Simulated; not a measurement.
YTe:

```
Te Y
1.0
     4.10909    0.00000    0.00000
    -2.05455    3.55858    0.00000
     0.00000    0.00000    4.06167
Te Y
1 1
Direct
  0.33333 0.66667 0.50000
  0.00000 0.00000 0.00000
```

The cell comes from a database or a generator and needn't be the stable form of this composition.

| Quantity | Value |
| --- | --- |
| Program | unnamed code |
| Task | relaxation of cell and atoms |
| Functional | PBE |
| Dispersion | D3(BJ) |
| Potentials or basis | all-electron LAPW, scalar-relativistic |
| Basis error allowed | 0.001 eV/atom |
| k mesh | 8 × 8 × 7 |
| Occupations | fermi-dirac, width 0.05 eV |
| Spin | no spin polarisation |

At the start: volume 29.70 Å³/atom.

Task: Where does the relaxation end?

Result: Over 5 steps the energy falls by 10.3 meV/atom and the volume is 28.45 Å³/atom (-4.2 %); space group P-6m2 (No. 187, to 0.05 Å).

The path:
```tsv
step	energy change (eV)	largest force (eV/Å)	volume (Å³)
1	0.0000	0.0000	59.39
2	-0.0087	0.0000	55.14
3	-0.0205	0.0000	57.03
4	-0.0206	0.0000	56.91
5	-0.0206	0.0000	56.91
```

Final structure:
```cif
data_structure
_symmetry_space_group_name_H-M 'P 1'
_symmetry_Int_Tables_number 1
_cell_length_a 4.0473
_cell_length_b 4.0473
_cell_length_c 4.0115
_cell_angle_alpha 90.000
_cell_angle_beta 90.000
_cell_angle_gamma 120.000
_cell_volume 56.91
loop_
_atom_site_label
_atom_site_type_symbol
_atom_site_fract_x
_atom_site_fract_y
_atom_site_fract_z
_atom_site_occupancy
Te1 Te 0.33333 0.66667 0.50000 1
Y1 Y 0.00000 0.00000 0.00000 1
```

The PBE+D3(BJ) cell relaxation behind this (2 atoms in its input) needed 70 s of wall time on one thread of Arm Neoverse V2, with a peak memory of 0.32 GiB. Launch command: `dft run input.yaml --threads 1 --pin off --max-ram 3072MiB --backend cpu --events-out ev --progress --plain --runs-dir out`. The host was shared, and the program was a development build.
